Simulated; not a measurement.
## YB₂ in the AlB2-type structure

**What was measured.** A cell as deposited of hexagonal YB2 (space group P6/mmm), temperature not stated, from the Crystallography Open Database (1990), has a, c = 3.304, 3.846 Å and 12.12 Å³/atom.

Level of theory: DFT, PBE, scalar-relativistic, no spin polarisation; plane waves to 420 eV with PAW datasets, Γ-centred 12×12×10 mesh, 0.05 eV Gaussian smearing; PAW files: the program's generated set soft_2.

```yaml
crystal:
  lattice:
    - [3.29551, 0.00000, 0.00000]
    - [-1.64776, 2.85400, 0.00000]
    - [0.00000, 0.00000, 3.85832]
  atoms:
    - { symbol: Y, position: [0.00000, 0.00000, 0.00000] }
    - { symbol: B, position: [0.33333, 0.66667, 0.50000] }
    - { symbol: B, position: [0.66667, 0.33333, 0.50000] }
```

The start was a prototype's sites filled with these elements; the Crystallography Open Database holds the compound in this structure.

The cell above was scaled in volume, and shape and atoms were relaxed at each volume within its symmetry. Energies are counted from the cell above.

Cell and atoms are those of this level's equilibrium.

| V (Å³/atom) | ΔE (meV/atom) | P from the stress (GPa) |
| --- | --- | --- |
| 11.431 | 20.62 | 10.39 |
| 11.612 | 10.63 | 7.27 |
| 11.854 | 2.57 | 3.46 |
| 12.096 | 0.00 | 0.00 |
| 12.338 | 2.41 | -3.14 |
| 12.580 | 9.35 | -5.99 |
| 12.943 | 27.31 | -9.77 |
| 13.306 | 53.25 | -13.04 |

**Question.** Do the energies and the pressures agree? Compare −ΔE/ΔV between neighbouring points (1 meV/Å³ = 0.1602 GPa) with the mean of their pressures.

**Answer.** 
```
interval (Å³/atom)  −ΔE/ΔV (GPa)  mean P (GPa)
    11.43 to 11.61           8.8           8.8
    11.61 to 11.85           5.3           5.4
    11.85 to 12.10           1.7           1.7
    12.10 to 12.34          -1.6          -1.6
    12.34 to 12.58          -4.6          -4.6
    12.58 to 12.94          -7.9          -7.9
    12.94 to 13.31         -11.5         -11.4
```
They differ by 0.05 GPa at most.

**Question.** What do the two routes give for V0, B0 and B0′?

**Answer.** A third-order Birch–Murnaghan fit of the energies: V0 = 12.10 Å³/atom, B0 = 165 GPa, B0′ = 3.9. A polynomial of P in ln V, with B = −dP/d ln V at P = 0: V0 = 12.10 Å³/atom, B0 = 165 GPa, B0′ = 3.9.

B0·V0 = 164.8 GPa × 12.10 Å³ = 12.44 eV/atom sets the scale: near the minimum ΔE ≈ ½ B0 V0 x², with x = V/V0 − 1, and a pressure of 1.6 GPa squeezes the volume by about 1 %. At the ends of the curve: x = −5.5 % predicts 18.8 meV/atom and the run gives 20.6; x = +10.0 % predicts 62.2 meV/atom and the run gives 53.2. Compression costs more and expansion less than the parabola says, since the crystal stiffens as it shrinks; B0′ measures that.

**Comparison.** The computed cell (3.296, 3.858 Å, 12.10 Å³/atom) differs from the database's by −0.2 % in volume, about −0.1 % in length. Agreement this close is partly luck: the calculation is for a static lattice, the crystal has zero-point motion and thermal expansion, roughly 0.6 to 1.6 % in volume at 300 K (room temperature assumed) by Grüneisen's rule, γ·3k_BT/(B0·V0) with γ of 1 to 2.5.

The cell is a metal with an odd number of electrons, and spin polarisation wasn't tried.

Wall time of the runs with 3 atoms in the input, where recorded: PBE fixed-volume relaxation (7 runs), 3.8 to 5.7 s each; PBE single point, 16 s. They ran on 2 threads of Arm Neoverse V1. Launch command: `dft run input.yaml --threads 2 --pin off --max-ram 2662MiB --backend cpu --events-out ev --progress --plain --runs-dir out`. Each time covers all that its run computed. The hosts were shared, and the program was a development build.
